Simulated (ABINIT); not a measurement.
The system is SbAs.

```
Sb As
1.0
     2.03271    1.17359    3.71659
    -2.03271    1.17359    3.71659
     0.00000   -2.34718    3.71659
Sb As
1 1
Direct
  0.77090 0.77090 0.77090
  0.22910 0.22910 0.22910
```

The cell is a database's computed one.

Base run:

* Program: ABINIT 10.8.3 (patched build)
* Functional: LDA
* Potentials or basis: JTH PAW LDA v2.0
* Cutoff: 408 eV
* k mesh: 6 × 6 × 6
* Occupations: fermi-dirac, width 0.05 eV
* Spin: no spin polarisation

Its results: band gap on the k mesh none (metal or under the smearing width); largest force 0.049 eV/Å.

Problem. The run is repeated on the same cell with these changes: k mesh from 6 × 6 × 6 to 3 × 3 × 3. What comes out?

Solution. Band gap on the k mesh 1.41 eV, indirect (least direct gap 1.66 eV); largest force 0.215 eV/Å.

Caveats: some runs use coarse meshes; spin-orbit coupling is left out, which moves the levels of the heavy elements (some runs); an odd mesh through Γ misses points on the zone boundary, where band edges often lie (some runs).

Not every run made on this cell is shown here.

Timing: of two timed runs behind this (LDA single point; inputs of 2 atoms), the shorter took 5.4 s of wall time and the longer 21 s, on one thread of Arm Neoverse V1 or Arm Neoverse V2. Launch command: `abinit run.abi > log 2>&1`. The hosts were shared, so the times are rough.
